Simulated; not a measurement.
Task: a convergence test of the k-point mesh of CaSi2, space group P6/mmm, with the program through its Python package. Give the script and its output. Settings (first run): PBEsol, PAW, cutoff 450 eV, 2×2×2 k-points, Fermi-Dirac smearing of 0.1 eV. The script varies mesh: (2, 2, 2), (3, 3, 3), (4, 4, 3), (5, 5, 4), (6, 6, 5), (8, 8, 7).

Input file `casi2.extxyz`:
```text
3
Lattice="4.10270828 0.0 0.0 -2.05135414 3.5530496 0.0 0.0 0.0 4.21125" Properties=species:S:1:pos:R:3 pbc="T T T"
Ca    0.00000000    0.00000000    0.00000000
Si   -0.00000002    2.36869974    2.10562500
Si    2.05135416    1.18434985    2.10562500
```

`kconv_casi2.py`
```python
'''Convergence of CaSi2 with the k-point mesh.'''

import logging
import sys

import dft as az

logging.basicConfig(stream=sys.stdout, format='%(levelname)s %(message)s')
log = logging.getLogger('run')
log.setLevel(logging.INFO)

structure = az.Crystal.from_extxyz('casi2.extxyz')

job = structure.calculation()
job = job.functional(az.Functional.PBESOL)
job = job.occupations('fermi_dirac', width=0.1).basis(450)

rows = []
for value in [(2, 2, 2), (3, 3, 3), (4, 4, 3), (5, 5, 4), (6, 6, 5), (8, 8, 7)]:
    r = job.kpoints(*value).run(threads=1, pin='off').report
    rows.append((value, r['free_energy_ev'] / len(r['lattice']['sites']), r['n_iterations'], r['n_kpoints']))

log.info('        mesh   F/atom (eV)    iterations      k-points')
for row in rows:
    log.info(f'{str(row[0]):>12s}  {row[1]:12.5f}  {row[2]:12d}  {row[3]:12d}')

# the last row is the reference
for row in rows[:-1]:
    shift = 1000 * (row[1] - rows[-1][1])
    log.info(f'{row[0]}: {shift:+.2f} meV/atom' + ('  (within 1 meV)' if abs(shift) < 1 else ''))
```

```console
$ python kconv_casi2.py
INFO         mesh   F/atom (eV)    iterations      k-points
INFO    (2, 2, 2)   -1012.53891             7             4
INFO    (3, 3, 3)   -1012.63723             6             6
INFO    (4, 4, 3)   -1012.67266             6             8
INFO    (5, 5, 4)   -1012.64036             6            15
INFO    (6, 6, 5)   -1012.62509             6            21
INFO    (8, 8, 7)   -1012.61241             6            40
INFO (2, 2, 2): +73.50 meV/atom
INFO (3, 3, 3): -24.82 meV/atom
INFO (4, 4, 3): -60.25 meV/atom
INFO (5, 5, 4): -27.95 meV/atom
INFO (6, 6, 5): -12.68 meV/atom
```

Caveats:
- The structure comes from a database of computed cells and needn't be a stable or known phase.
- Shifts are counted from the finest mesh, which is itself no proven limit.
- Timing: 4.3 s on 1 thread of Arm Neoverse V2, on a shared host, peak memory 0.36 GiB.

(Lines on the test bed's own set-up are left out of the output.)
